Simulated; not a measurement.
Computed with DFT PBE, scalar-relativistic, plane waves, PAW. Settings: cutoff 420 eV, Γ-centred meshes spaced at most about 0.3 Å⁻¹ (2π included), Gaussian smearing. No spin polarisation.

Temperature and zero-point effects are left out.

Compare these two cells of BaF2, each relaxed at this level.

1.

```xyz
12
Lattice="6.7896 0.0000 0.0000 0.0000 4.1076 0.0000 0.0000 0.0000 7.9882" Properties=species:S:1:pos:R:3 pbc="T T T"
Ba    1.6982    3.0807    0.8849
Ba    1.6965    1.0269    4.8790
Ba    5.0913    1.0269    7.1033
Ba    5.0930    3.0807    3.1092
F     0.1536    1.0269    2.6874
F     4.3510    1.0269    4.5757
F     6.6360    3.0807    5.3007
F     2.4386    3.0807    3.4125
F     3.2412    3.0807    6.6815
F     5.8334    3.0807    0.5816
F     0.9562    1.0269    7.4066
F     3.5484    1.0269    1.3066
```

2.

```xyz
6
Lattice="4.4150 0.0000 0.0000 -2.2075 3.8235 0.0000 0.0000 0.0000 6.2792" Properties=species:S:1:pos:R:3 pbc="T T T"
Ba    0.0000    2.5490    1.5698
Ba    2.2075    1.2745    4.7094
F     0.0000    0.0000    3.1396
F     0.0000    0.0000    0.0000
F     2.2075    1.2745    1.5698
F     0.0000    2.5490    4.7094
```

**Question.** Which is lower in energy, and by how much?

**Answer.** Cell 1 is lower, by 96 meV/atom. Cell 1 has space group Pnma (No. 62), 18.6 Å³/atom and a gap of 6.96 eV on its mesh; cell 2 has space group P6_3/mmc (No. 194), 17.7 Å³/atom and a gap of 6.04 eV. Counting F atoms around Ba (those within 1.25 times the shortest such distance or 1.15 times the sum of covalent radii; a plus sign parts nearer from farther groups), cell 1 has Ba 7+2 and cell 2 has Ba 3+8. The lower one is the more open, so pressure narrows the difference. Origin: cell 1 and cell 2, each reached from a Materials Project cell. The lowest form computed isn't among them: it has the fluorite type, space group Fm-3m (No. 225), 20.3 Å³/atom, is reached from a cell as deposited in COD and lies 41 meV/atom below the best shown.

Kohn–Sham gaps at this level usually fall short of measured ones. Some candidate types were left out of the draw beforehand, so a known form may be missing.
